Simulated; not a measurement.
Stress against strain in Ni

```
CELL_PARAMETERS angstrom
0.00000 1.76795 1.76795
1.76795 0.00000 1.76795
1.76795 1.76795 0.00000
ATOMIC_POSITIONS crystal
Ni 0.00000 0.00000 0.00000
```

Conventional cell: a = 3.536 Å, b = 3.536 Å, c = 3.536 Å, α = 90.00°, β = 90.00°, γ = 90.00°. Ni (atom 1) has 12 Ni at 2.50 Å as nearest neighbours.

The geometry is COD entry 2100640, unchecked; take it as a test cell.

The calculation used DFT, PBE, all-electron LAPW, scalar-relativistic.

The runs use a Γ-centred 20×20×20 k mesh, Fermi–Dirac smearing of 0.05 eV, basis error target 0.25 meV/atom, spin-polarised from start moments Ni 1.5 μB.

The strain is applied along the Cartesian axes of the cell as listed (γ is the engineering shear, twice εxy = εyz = εzx). Fractional coordinates are held (clamped ions).

σ is the change of stress from the unstrained cell, whose pressure is -2.83 GPa (positive in compression); in σ tension is positive, so slopes are stress–strain coefficients at that pressure. In a metal the k mesh adds noise.

Only quantities that a quadratic follows smoothly over the whole series are listed; rougher ones are left out.

| γ | σxy (GPa) |
| --- | --- |
| -0.0300 | -3.72 |
| -0.0200 | -2.50 |
| -0.0100 | -1.26 |
| 0.0000 | 0.00 |
| 0.0100 | 1.26 |
| 0.0300 | 3.81 |

Fit the series and read off the stiffness at zero strain.

Least-squares fits y = p0 + p1 x + p2 x² to the rows give σxy (GPa): p1 = 126, p2 = 54. So C44 (clamped ions) = 126 GPa.

One run, at γ = 0.0200, is withheld. Predict its row.

The fits give 2.53; the run gave 2.53.

Cost: 7 timed runs behind this took 67 to 97 s of wall time each (median 90 s), on one thread of Intel Xeon 6975P-C (Granite Rapids), where recorded. Launch command: `dft run input.yaml --threads 1 --pin off --max-ram 3072MiB --backend cpu --events-out ev --progress --plain --runs-dir out`. Some hosts were shared with other jobs. The program was a development build.
